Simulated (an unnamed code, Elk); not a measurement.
Core levels against volume in BAs

```yaml
crystal:
  lattice:
    - [0.00000, 2.38850, 2.38850]
    - [2.38850, 0.00000, 2.38850]
    - [2.38850, 2.38850, 0.00000]
  atoms:
    - { symbol: B, position: [0.00000, 0.00000, 0.00000] }
    - { symbol: As, position: [0.75000, 0.75000, 0.75000] }
```

Atoms are numbered in the order listed.

Conventional cell: a = 4.777 Å, b = 4.777 Å, c = 4.777 Å, α = 90.00°, β = 90.00°, γ = 90.00°. B (atom 1) has 4 As at 2.07 Å as nearest neighbours. As (atom 2) has 4 B at 2.07 Å as nearest neighbours.

The cell is COD entry 9008833, as deposited and not checked against the literature; nothing was relaxed.

All numbers below come from DFT, PBE, all-electron APW+lo, Dirac cores, scalar-relativistic bands (Elk 11.2.3 with local patches).

Settings: a Γ-centred 12×12×12 k mesh, Fermi–Dirac smearing of 0.0544 eV, R·Kmax = 8 on the mean sphere radius, lmax = 10, no spin polarisation; the unnamed code's LAPW agrees with Elk's plain run of this crystal within 0.15 eV in the gap (where the two part, Elk's levels and gaps are left out).

The cell is scaled evenly. Fractional coordinates are held (clamped ions).

Sphere radii are held at B 1.53, As 2.04 bohr; cores are solved by the Dirac equation on point nuclei.

Only quantities that a quadratic follows smoothly over the whole series are listed; rougher ones are left out.

```csv
ln(V/Vcell),B 1s below the valence top (eV),As 3p3/2 below the valence top (eV)
-0.0619,173.567,127.226
-0.0513,173.600,127.211
-0.0202,173.698,127.171
-0.0101,173.730,127.158
0.0000,173.762,127.146
0.0100,173.793,127.134
0.0198,173.825,127.123
0.0392,173.886,127.102
0.0583,173.947,127.082
```

Task: Fit the series: how does the valence top move against each core level?

Result: Least-squares fits y = p0 + p1 x + p2 x² to the rows give B 1s below the valence top (eV): p1 = 3.16, p2 = 0.22; As 3p3/2 below the valence top (eV): p1 = -1.19, p2 = 1.6. Were the core levels fixed on an absolute scale, p1 would be the deformation potential of the valence top; they shift too, and differently on each atom.

Task: One run, at ln(V/Vcell) = -0.0408, is withheld. Predict its row.

Result: The fits give 173.633, 127.197; the run gave 173.633, 127.197.

Wall time of the runs with 2 atoms in the input: unnamed code, 37 s. They ran on one thread of Arm Neoverse V1 or Intel Xeon 6975P-C (Granite Rapids), where recorded. Each time covers all that its run computed. Some hosts were shared with other jobs. The unnamed code was a development build.
